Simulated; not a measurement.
The cell is COD entry 9008808, as deposited and not checked against the literature; nothing was relaxed.

An input for BePd: DFT, PBE, PAW with the program's default frozen-core files, fully relativistic files with spin-orbit coupling.

```yaml
crystal:
  lattice:
    - [2.813, 0.0, 0.0]
    - [0.0, 2.813, 0.0]
    - [0.0, 0.0, 2.813]
  atoms:
    - { symbol: Be, position: [0.0, 0.0, 0.0] }
    - { symbol: Pd, position: [0.5, 0.5, 0.5] }
kpoints:
  mp_grid: { grid: [14, 14, 14] }
  band_path:
    path:
      - [0.0, 0.0, 0.0]
      - [0.0, 0.5, 0.0]
      - [0.5, 0.5, 0.0]
      - [0.0, 0.0, 0.0]
      - [0.5, 0.5, 0.5]
      - [0.0, 0.5, 0.0]
      - [0.5, 0.5, 0.5]
      - [0.5, 0.5, 0.0]
    npoints: 5
scf:
  occupations: { method: fermi_dirac, width: 0.03 }
hamiltonian:
  xc: pbe
  pseudopotentials: { kind: paw_fr }
output:
  forces: true
  stress: true
  eigenvalues: true
  efg: { contact_densities: true }
magnetization:
  noncollinear: true
  spin_orbit: true
```

Set-up and iterations as logged by the program (the results part is left out, to be predicted):

```
Engine: dft
Pseudopotentials: kind: paw_fr
Pseudopotential: Be, paw_fr, valence charge 2, recommended cutoff 420 eV (normal)#standard-fr
Pseudopotential: Pd, paw_fr, valence charge 18, recommended cutoff 420 eV (normal)#standard-fr
Functional definition: PBE
  parameter kappa = 0.804
  parameter beta = 0.06672455060314922
  exchange = pbe_x(kappa = kappa, mu = beta*pi^2/3)
  correlation = pbe_c(beta = beta)
non-collinear run that drives no moment, with spin-orbit: no starting moment large enough to seed its density (crystal.atoms[].spin), no starting occupations that ask for one, no magnetisation constraint and no magnetic field, so the semilocal B_xc is pinned to zero
Crystal: 2 atoms, lattice volume = 22.259 Å³
Basis set: ecut = 420 eV, 461 PW (Γ), exchange–correlation on 40×40×40 points (8 copies of the dense FFT grid, shifted against one another)
Bands: 28, of which v1, the nominal top of the filled ones, is band 20 counted from 1 (19 counted from 0)
Symmetry: 48 space group operations + 48 with time reversal
Magnetic group: BNS 221.93 (UNI 1595), of the structure as read, at distance tolerance 2.8e-5 Å
k-points: 120 of 2744
Projection manifold: j_resolved (fully-relativistic pseudo-atomic orbitals)
Non-local potential: Be, projectors of the file, l = 0: 2, l = 1: 4, l = 2: 2
Non-local potential: Pd, projectors of the file, l = 0: 2, l = 1: 4, l = 2: 4, l = 3: 2
PAW form: soft (Blöchl's): semilocal exchange-correlation on the pseudo side does not see the compensation charge
PAW one-centre angular grid: Be, 110 points (default); XC on 64 Gauss nodes
PAW one-centre angular grid: Pd, 590 points (default); XC on 64 Gauss nodes
Initial density: superposition of atomic densities (chi_scale 0.1, normalization cell, long waves kept (reshape's long-wave potential 0.00 eV rms))
Initial wavefunctions: pseudopotential atomic-orbital guess
Functional: x = pbe(κ = 0.804, μ = 0.2195149727645171), c = pbe(β = 0.06672455060314922)
SCF iter   1: F=—  HF=-7072.201075 eV  |F-HF|=—  |Δ(HF+E_count)|=         —  Δρ=2.33e-1  dr2=1.60e1  dr2_m=0.00e0 (ungated)  ethr=3.10e-3  |m|>n=0.0e0 m-floor=0.0e0 τ_xc=0.0e0  β_m=0.30  ⟨swp⟩=6.6  Hψ=8662  notcnv=0
SCF iter   2: F=—  HF=-7069.521151 eV  |F-HF|=—  |Δ(HF+E_count)|=    2.68e0  Δρ=1.00e-1  dr2=3.08e0  dr2_m=0.00e0 (ungated)  ethr=3.10e-3  |m|>n=0.0e0 m-floor=0.0e0 τ_xc=0.0e0  β_m=0.41  ⟨swp⟩=2.1  Hψ=3609  notcnv=0  defer=256
SCF iter   3: F=—  HF=-7068.839233 eV  |F-HF|=—  |Δ(HF+E_count)|=   6.82e-1  Δρ=2.72e-2  dr2=7.41e-2  dr2_m=0.00e0 (ungated)  ethr=3.10e-3  |m|>n=0.0e0 m-floor=0.0e0 τ_xc=0.0e0  β_m=0.65  ⟨swp⟩=2.2  Hψ=3031  notcnv=0  defer=272
SCF iter   4: F=—  HF=-7068.832288 eV  |F-HF|=—  |Δ(HF+E_count)|=   6.94e-3  Δρ=4.43e-3  dr2=7.27e-3  dr2_m=0.00e0 (ungated)  ethr=3.70e-4  |m|>n=0.0e0 m-floor=0.0e0 τ_xc=0.0e0  β_m=0.73  ⟨swp⟩=2.1  Hψ=3370  notcnv=0  defer=284
SCF iter   5: F=—  HF=-7068.830447 eV  |F-HF|=—  |Δ(HF+E_count)|=   1.84e-3  Δρ=1.20e-3  dr2=3.88e-4  dr2_m=0.00e0 (ungated)  ethr=3.63e-5  |m|>n=0.0e0 m-floor=0.0e0 τ_xc=0.0e0  β_m=0.83  ⟨swp⟩=2.3  Hψ=2465  notcnv=0  defer=284
SCF iter   6: F=—  HF=-7068.830414 eV  |F-HF|=—  |Δ(HF+E_count)|=   3.36e-5  Δρ=4.97e-5  dr2=4.71e-7  dr2_m=0.00e0 (ungated)  ethr=1.94e-6  |m|>n=0.0e0 m-floor=0.0e0 τ_xc=0.0e0  β_m=0.89  ⟨swp⟩=2.2  Hψ=2218  notcnv=0  defer=284
SCF iter   7: F=—  HF=-7068.830414 eV  |F-HF|=—  |Δ(HF+E_count)|=   2.55e-7  Δρ=1.22e-5  dr2=4.11e-8  dr2_m=0.00e0 (ungated)  ethr=5.00e-10  |m|>n=0.0e0 m-floor=0.0e0 τ_xc=0.0e0  β_m=0.86  ⟨swp⟩=9.4  Hψ=7957  notcnv=0
SCF iter   8: F=-7068.830414 eV  HF=-7068.830414 eV  |F-HF|=5.61e-10  |Δ(HF+E_count)|=   8.52e-9  Δρ=1.44e-6  dr2=6.69e-10  dr2_m=0.00e0 (ungated)  ethr=2.06e-10  |m|>n=0.0e0 m-floor=0.0e0 τ_xc=0.0e0  ⟨swp⟩=2.0  Hψ=4999  notcnv=0
```

Spin polarisation is left out, and whether a magnetic state lies lower isn't shown here.

**Question.** What pressure will this run report?

**Answer.** 2.97 GPa (positive in compression).

**Question.** Is there a band gap?

**Answer.** none: bands cross the Fermi level, a metal.

The run behind this (2 atoms in its input) needed 16 s on one thread (processor not recorded). The program was a development build.
